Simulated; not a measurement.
## Nb6C5, a database entry at a rescaled volume

```yaml
crystal:
  lattice:
    - [5.40488, 0.00000, 0.00000]
    - [2.70244, -4.68102, 0.00000]
    - [1.80152, 0.00000, -5.09581]
  atoms:
    - { symbol: Nb, position: [0.91330, 0.65640, 0.25320] }
    - { symbol: Nb, position: [0.43030, 0.65640, 0.74680] }
    - { symbol: Nb, position: [0.08670, 0.34360, 0.74680] }
    - { symbol: Nb, position: [0.56970, 0.34360, 0.25320] }
    - { symbol: C, position: [0.16670, 0.66660, 0.50000] }
    - { symbol: C, position: [0.83330, 0.33340, 0.50000] }
    - { symbol: C, position: [0.33330, 0.33340, 0.00000] }
    - { symbol: C, position: [0.66670, 0.66660, 0.00000] }
    - { symbol: Nb, position: [0.25540, 0.00000, 0.26280] }
    - { symbol: Nb, position: [0.74460, 0.00000, 0.73720] }
    - { symbol: C, position: [0.50000, 0.00000, 0.50000] }
```

Single point with PBE, no spin polarisation. Cutoff 420 eV, PAW datasets, 5×5×5 Γ-centred k mesh, fermi-dirac filling (width 0.1 eV).

Electronic structure: It is a metal, with about 4.1 states/eV a cell as the mean within 0.25 eV of the Fermi level, mostly Nb d (79 %) and C p (17 %).
Forces: The largest is on Nb9 (and as large on other atoms): 0.57 eV/Å, components (0.47, 0.00, 0.32). It makes 69° with the line to a nearest neighbour, C11 at 2.13 Å.
Stress: The pressure is 11.2 GPa (compression positive), so with the atoms held at these fractions the cell would first expand. The principal stresses 10.5, 10.8, 12.3 GPa differ, so its shape would change too.
Formation energy: -0.59 eV an atom against the elements' usual phases (free molecules for gases, crystals otherwise, with no correction for O₂ or N₂), so it is bound against them; other compounds may still compete. Relaxing would lower it.
Contacts: Nb–C at 2.13 Å: least valence density 0.71 e/Å³ and ELF 0.34 there. These are pseudo-fields; inside the PAW spheres they differ from the all-electron ones.

Origin: a database entry at a rescaled volume. Caveats: atoms or cell far from equilibrium.

Time and hardware: the run behind this (11 atoms in its input) needed 28 s on one thread (processor not recorded). The program was a development build.
